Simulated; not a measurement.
Crystal: NiBi.

```
Bi Ni
1.0
     4.11794    0.00000    0.00000
    -2.05897    3.56624    0.00000
     0.00000    0.00000    5.24381
Bi Ni
2 2
Cartesian
  2.0590 1.1887 3.9329
  0.0000 2.3775 1.3110
  0.0000 0.0000 0.0000
  0.0000 0.0000 2.6219
```

The cell comes from a database or a generator and needn't be the stable form of this composition.

```yaml
Program: an electronic-structure code
Task: single point
Functional: PBEsol
Potentials_or_basis: built-in PAW
Cutoff: "420 eV (not typed: the program's choice for these potentials)"
k_mesh: 8 × 8 × 5
Occupations: fermi-dirac, width 0.05 eV
Spin: collinear spin, ferromagnetic start
Starting_moments: "[0.0, 0.0, 1.0, 1.0] μB"
```

On this cell: pressure -2.1 GPa; largest force under 0.003 eV/Å; net moment 0.00 μB per cell; band gap on the k mesh none (metal or under the smearing width).

The same run follows on a disturbed copy (atoms moved at random, drawn with an rms of 0.05 Å):

```xyz
4
Lattice="4.1179 0.0000 0.0000 -2.0590 3.5662 0.0000 0.0000 0.0000 5.2438" Properties=species:S:1:pos:R:3 pbc="T T T"
Bi    2.0836    1.2155    3.9690
Bi    0.0386    2.3891    1.2965
Ni    0.0359    0.0625   -0.0154
Ni    0.0248   -0.0194    2.6204
```

Q: What does the disturbed cell give?

A: The energy (extrapolated to zero smearing) moves by +3.7 meV/atom; pressure -2.0 GPa; largest force 0.296 eV/Å; net moment 0.00 μB per cell; band gap on the k mesh none (metal or under the smearing width).

Forces on the atoms (eV/Å):
```
Bi   0.047 -0.022 -0.291
Bi  -0.052  0.074  0.197
Ni  -0.022 -0.179  0.109
Ni   0.027  0.126 -0.016
```

Stress tensor (GPa, compression positive):
```
-1.81  0.12 -0.02
 0.12 -1.60  0.02
-0.02  0.02 -2.67
```

Caveats: spin-orbit coupling is left out, which moves the levels of the heavy elements; the PAW data sets come from PBE, with cores solved anew for the run's functional, which leaves a small shift of forces and pressure; the starting moments weren't kept.

Timing: of two timed runs behind this (PBEsol single point; inputs of 4 atoms), the shorter took 8.9 s of wall time and the longer 79 s, on one thread of Intel Xeon at 2.3 GHz. Launch command: `dft run input.yaml --threads 1 --pin off --max-ram 3584MiB --backend cpu --events-out ev --progress --plain --runs-dir out`. The hosts were shared with other jobs. The program was a development build.
